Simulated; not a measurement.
## Turning moments in V$_{2}$O$_{3}$

V$_{2}$O$_{3}$ is taken as an experimental structure (space group R-3c), 10 atoms in the cell. Sizeable forces remain on the atoms, so the positions aren't those of the computed minimum. Source: COD entry 2106583; it may be a high-temperature, high-pressure or metastable form.

```
O V
1.0
     2.48880    1.43691    4.65490
    -2.48880    1.43691    4.65490
     0.00000   -2.87382    4.65490
O V
6 4
Direct
  0.06030 0.43970 0.75000
  0.75000 0.06030 0.43970
  0.43970 0.75000 0.06030
  0.93970 0.56030 0.25000
  0.25000 0.93970 0.56030
  0.56030 0.25000 0.93970
  0.84733 0.84733 0.84733
  0.65267 0.65267 0.65267
  0.15267 0.15267 0.15267
  0.34733 0.34733 0.34733
```

Site labels below count the atoms in this order, from 1.

Theory: development build ahead of 0.2.0, DFT, PBE, PAW, plane waves, scalar-relativistic.

```
Plane-wave cutoff : 420 eV
k-point mesh      : 2×2×2 (Γ-centred)
Occupations       : Fermi–Dirac smearing, 0.05 eV
```

Moments by site are taken inside atomic spheres; the rest lies between them.

A semilocal functional without U tends to delocalise d and f electrons, and can give a metal where the real compound is an insulator.

The mesh is coarse, so energy differences (and at times their sign) aren't converged.

Spins are non-collinear (multicollinear form of the functional); moments are vectors (x, y, z) in μB. Without spin–orbit coupling a common rotation of all moments costs nothing, so only their relative directions matter.

A converged state need not be the lowest one of the cell; “lowest” counts the 12 runs made.

Launched as:
```sh
dft run input.yaml --threads 4 --pin off --max-ram 9216MiB --backend cpu --events-out ev --progress --plain --runs-dir out
```

Machine: 4 threads of Intel(R) Xeon(R) 6975P-C (Granite Rapids), on a shared host.

A converged run took 4.7 to 100 s.

| starting vectors | settings | outcome | final moments | F − F(lowest) (meV/atom) |
| --- | --- | --- | --- | --- |
| V7 (0.00, 0.00, 2.00), V8 (0.00, 0.00, 2.00), V9 (0.00, 0.00, 2.00), V10 (0.00, 0.00, 2.00) | parallel moments along z | converged in 15 iterations | V7 (0.00, 0.00, 1.49), V8 (0.00, 0.00, 1.49), V9 (0.00, 0.00, 1.49), V10 (0.00, 0.00, 1.49) μB (all parallel), no gap | 30.0 |
| V7 (0.00, 0.00, 2.00), V8 (0.00, 0.00, -2.00), V9 (0.00, 0.00, -2.00), V10 (0.00, 0.00, 2.00) | opposed moments +--+ along z | converged in 15 iterations | V7 (0.00, 0.00, 1.17), V8 (0.00, 0.00, -1.17), V9 (0.00, 0.00, -1.17), V10 (0.00, 0.00, 1.17) μB (collinear, opposed), no gap | 8.0 |
| V7 (2.00, 0.00, 0.00), V8 (0.68, -1.88, 0.00), V9 (-0.68, 1.88, 0.00), V10 (-2.00, 0.00, 0.00) | flat spiral with wave vector (0 0 1) of the cell | converged in 32 iterations | V7 (0.96, -0.67, 0.00), V8 (0.96, -0.68, 0.00), V9 (-0.96, 0.67, 0.00), V10 (-0.96, 0.68, 0.00) μB (collinear, opposed), no gap | 0.0 |
| V7 (2.00, 0.00, 0.00), V8 (-1.53, -1.29, 0.00), V9 (-1.53, -1.29, 0.00), V10 (2.00, 0.00, 0.00) | flat spiral with wave vector (1 1 0) of the cell | converged in 23 iterations | V7 (1.10, 0.40, 0.00), V8 (-1.10, -0.40, 0.00), V9 (-1.10, -0.40, 0.00), V10 (1.10, 0.40, 0.00) μB (collinear, opposed), no gap | 8.0 |
| V7 (1.16, 1.16, 1.16), V8 (1.16, -1.16, -1.16), V9 (-1.16, 1.16, -1.16), V10 (-1.16, -1.16, 1.16) | four moments along the body diagonals | converged in 44 iterations | V7 (1.17, 0.00, 0.00), V8 (1.17, 0.00, 0.00), V9 (-1.17, 0.00, 0.00), V10 (-1.17, 0.00, 0.00) μB (collinear, opposed), no gap | 0.0 |
| V7 (-0.97, 0.98, -1.45), V8 (-1.34, 1.28, -0.76), V9 (-1.25, -1.27, 0.90), V10 (-0.41, -0.11, -1.96) | moments in random directions | converged in 67 iterations | V7 (-0.46, 1.07, -0.16), V8 (-0.46, 1.07, -0.16), V9 (0.46, -1.07, 0.16), V10 (0.46, -1.07, 0.16) μB (collinear, opposed), no gap | 0.0 |
| V7 (0.68, 0.00, 1.88), V8 (0.68, 0.00, -1.88), V9 (0.68, 0.00, -1.88), V10 (0.68, 0.00, 1.88) | moments +--+ canted by 20 degrees | converged in 23 iterations | V7 (0.00, 0.00, 1.17), V8 (0.00, 0.00, -1.17), V9 (0.00, 0.00, -1.17), V10 (0.00, 0.00, 1.17) μB (collinear, opposed), no gap | 8.0 |
| V7 (1.12, 1.49, 0.71), V8 (-1.62, -1.09, -0.42), V9 (-1.49, -1.18, 0.63), V10 (1.64, 0.46, -1.05) | moments in random directions | converged in 49 iterations | V7 (-0.59, 0.90, 0.48), V8 (-0.59, 0.89, 0.48), V9 (0.59, -0.90, -0.48), V10 (0.59, -0.90, -0.48) μB (collinear, opposed), no gap | 0.0 |
| V7 (0.00, 0.00, 2.00), V8 (0.00, 0.00, -2.00), V9 (0.00, 0.00, 2.00), V10 (0.00, 0.00, -2.00) | opposed moments +-+- along z | converged in 15 iterations | V7 (0.00, 0.00, 1.19), V8 (0.00, 0.00, -1.19), V9 (0.00, 0.00, 1.19), V10 (0.00, 0.00, -1.19) μB (collinear, opposed), no gap | 19.9 |
| V7 (0.00, 0.00, 2.00), V8 (0.00, 0.00, 2.00), V9 (0.00, 0.00, -2.00), V10 (0.00, 0.00, -2.00) | opposed moments ++-- along z | converged in 14 iterations | V7 (0.00, 0.00, 1.17), V8 (0.00, 0.00, 1.17), V9 (0.00, 0.00, -1.17), V10 (0.00, 0.00, -1.17) μB (collinear, opposed), no gap | 0.0 |
| V7 (1.53, 0.00, 1.29), V8 (-1.53, 0.00, 1.29), V9 (1.53, 0.00, 1.29), V10 (-1.53, 0.00, 1.29) | parallel moments fanned out by 50 degrees | converged in 50 iterations | V7 (1.19, 0.00, 0.00), V8 (-1.19, 0.00, 0.00), V9 (1.19, 0.00, 0.00), V10 (-1.19, 0.00, 0.00) μB (collinear, opposed), no gap | 19.9 |
| V7 (-0.50, -1.86, 0.52), V8 (1.14, -0.21, -1.63), V9 (1.44, -0.64, -1.23), V10 (0.06, -1.64, 1.14) | moments in random directions, preconditioner LDOS | converged in 48 iterations | V7 (-1.00, 0.47, -0.39), V8 (-1.00, 0.47, -0.40), V9 (1.00, -0.47, 0.39), V10 (1.00, -0.47, 0.40) μB (collinear, opposed), no gap | 0.0 |

The ends span 30.0 meV/atom.
